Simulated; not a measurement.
# BN: the effect of functional

BN:

```
N B
1.0
     1.25112    0.72234    3.37293
    -1.25112    0.72234    3.37293
     0.00000   -1.44467    3.37293
N B
1 1
Direct
  0.66724 0.66724 0.66724
  0.00033 0.00033 0.00033
```

The cell is a database's computed one.

Alike in all runs:

| Property | Result |
| --- | --- |
| Program | unnamed code |
| Task | band structure |
| Potentials or basis | all-electron LAPW, scalar-relativistic |
| Basis error allowed | 0.001 eV/atom |
| k mesh | 12 × 12 × 12 |
| Occupations | fermi-dirac, width 0.05 eV |
| Spin | no spin polarisation |

Q: One run gave: gap on the mesh 4.10 eV; pressure -4.1 GPa. Which functional did it use?
A. r2SCAN
B. PBEsol
C. LDA

A: C.

```csv
functional,cutoff,gap on the mesh (eV),pressure (GPa)
LDA,527 eV (chosen from the basis error),4.10,-4.1
PBEsol,525 eV (chosen from the basis error),4.18,0.7
r2SCAN,524 eV (chosen from the basis error),4.80,-0.3
```

A k mesh can miss the band edges.

Wall time of the runs with 2 atoms in the input: PBEsol band structure, 38 s; LDA band structure, 38 s; r2SCAN band structure, 41 s. They ran on one thread of Arm Neoverse V1. Each time covers all that its run computed. The hosts were shared, so the times are rough. The program was a development build.
